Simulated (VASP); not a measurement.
Input of a VASP 6.6.1 run:

INCAR

```
SYSTEM = NiH
PREC = Accurate
ENCUT = 600
EDIFF = 1E-6
ISMEAR = 0
SIGMA = 0.1
LREAL = .False.
LASPH = .True.
NELM = 100
ALGO = Normal
ISIF = 3
LWAVE = .False.
LCHARG = .False.
GGA = PS
IBRION = 2
NSW = 70
EDIFFG = -0.005
```

Contents of KPOINTS:

```
Automatic mesh
0
Gamma
  20 20 20
  0 0 0
```

Contents of POSCAR:

```
NiH
1.0
    0.0000000000      1.8609933599      1.8609933599
    1.8609933599      0.0000000000      1.8609933599
    1.8609933599      1.8609933599      0.0000000000
Ni H
1 1
Direct
    0.0000000000      0.0000000000      0.0000000000
    0.5000000000      0.5000000000      0.5000000000
```

Potentials or basis: VASP PAW PBE potentials, release 64 (Ni, H).

Run with:

```bash
$ cat potpaw_PBE.64/Ni/POTCAR potpaw_PBE.64/H/POTCAR > POTCAR
$ mpirun -np 1 vasp_std > vasp.out
```

(1) Predict the relaxed volume.

(2) Estimate the band gap on the k mesh.

Answers

(1) 6.18 Å³/atom.

(2) none (metal or under the smearing width).

Caveat: the PAW data sets were made with another functional, which shifts forces and pressure a little.

Time and hardware: the PBEsol cell relaxation behind this (2 atoms in its input) took 39 s on one MPI rank of Intel Xeon Platinum 8488C (Sapphire Rapids). The host was shared with other jobs, which can slow a run.
